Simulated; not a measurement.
Space group Fd-3m:1 (No. 227). a = 6.657 Å, b = 6.657 Å, c = 6.657 Å, α = 90.00°, β = 90.00°, γ = 90.00°
```csv
atom,site,symmetry,x,y,z
Ti,8a,-43m,0.5000,0.0000,0.5000
Co,16d,.-3m,0.1250,0.6250,0.1250
```

Equation of state of this TiCo2 structure (not necessarily the ground state), with shape and atoms relaxed at each volume where symmetry leaves them free. It has no gap at any of these volumes. Method: DFT PBE, scalar-relativistic, plane waves, PAW.

Cutoff 420 eV; k points 10×10×10 on the computed 6-atom cell (Γ-centred); Gaussian smearing, width 0.10 eV; collinear spin.

```
V (Å³/atom) E − E(largest V) (meV/atom) P (GPa)
     11.556                       -32.53    12.51
     11.925                       -52.04     4.80
     12.294                       -56.53     0.02
     12.663                       -50.74    -4.88
     13.032                       -34.74    -9.02
     13.523                         0.00   -13.37
```

Problem. Fit a third-order Birch–Murnaghan equation to E(V).

Solution. V0 = 12.27 Å³/atom, B0 = 169 GPa, B0' = 4.3.

Wall-clock times with 6 atoms in the input, where recorded: PBE single point (5 runs), 1.7 to 7.5 min each on one thread of Intel Xeon at 2.5 GHz (Skylake/Cascade Lake); PBE cell relaxation, 2.7 min on one thread of Arm Neoverse V2. This isn't a like-for-like benchmark. The hosts were shared, and the program was a development build.
